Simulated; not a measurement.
# RhPb2: do energies and stresses tell the same story?

All numbers below come from an electronic-structure code, DFT PBE, scalar-relativistic, plane waves, PAW.

Plane waves to 420 eV, a k mesh through Γ of 8×8×8 on the computed 6-atom cell and Gaussian smearing (0.10 eV); no spin polarisation.

Relaxed cell: I4/mcm, a = 6.807 Å, b = 6.807 Å, c = 5.918 Å, α = 90.00°, β = 90.00°, γ = 90.00°, 6 atoms in the primitive cell. Whether it is the stable form of this composition wasn't checked.

Energies at zero smearing and pressures from the stress tensor, at volumes with shape and atoms relaxed:
```
V (Å³/atom) E − E(first) (meV/atom) P (GPa)
     20.112                     0.00    14.43
     20.798                   -51.19     9.72
     21.483                   -84.07     5.84
     22.169                  -101.89     2.65
     22.855                  -107.28     0.00
     23.540                  -102.39    -2.18
     24.226                   -89.02    -3.98
     25.140                   -60.54    -5.87
```

Task: Check P = −dE/dV between neighbouring volumes, and get the bulk modulus from the pressures alone.

Result: With 1 eV/Å³ = 160.2 GPa:
```json
{"middle V (Å³/atom)": "20.455", "−ΔE/ΔV (GPa)": "11.961", "mean P (GPa)": "12.074"}
{"middle V (Å³/atom)": "21.141", "−ΔE/ΔV (GPa)": "7.684", "mean P (GPa)": "7.783"}
{"middle V (Å³/atom)": "21.826", "−ΔE/ΔV (GPa)": "4.165", "mean P (GPa)": "4.245"}
{"middle V (Å³/atom)": "22.512", "−ΔE/ΔV (GPa)": "1.259", "mean P (GPa)": "1.322"}
{"middle V (Å³/atom)": "23.198", "−ΔE/ΔV (GPa)": "-1.142", "mean P (GPa)": "-1.092"}
{"middle V (Å³/atom)": "23.883", "−ΔE/ΔV (GPa)": "-3.126", "mean P (GPa)": "-3.079"}
{"middle V (Å³/atom)": "24.683", "−ΔE/ΔV (GPa)": "-4.991", "mean P (GPa)": "-4.923"}
```

The two differ by 0.11 GPa at most. The mean of two end pressures misses the average over a step by about ΔV² P″/12, up to 0.07 GPa here; with that taken off 0.04 GPa remains. The stress is the derivative of the free energy, not of the energy at zero smearing, and with free energies 0.01 GPa remains. Around V = 22.855 Å³/atom, the two neighbours give B = −V ΔP/ΔV = 22.855 × 4.83 / 1.371 = 80.5 GPa, against B0 = 79.9 GPa from the Birch–Murnaghan fit of the energies.

Spin–orbit coupling is left out, which can shift energies with elements as heavy as these.

Cost: 9 runs of about 19 core-minutes in all, on Arm Neoverse V1 (shared hosts).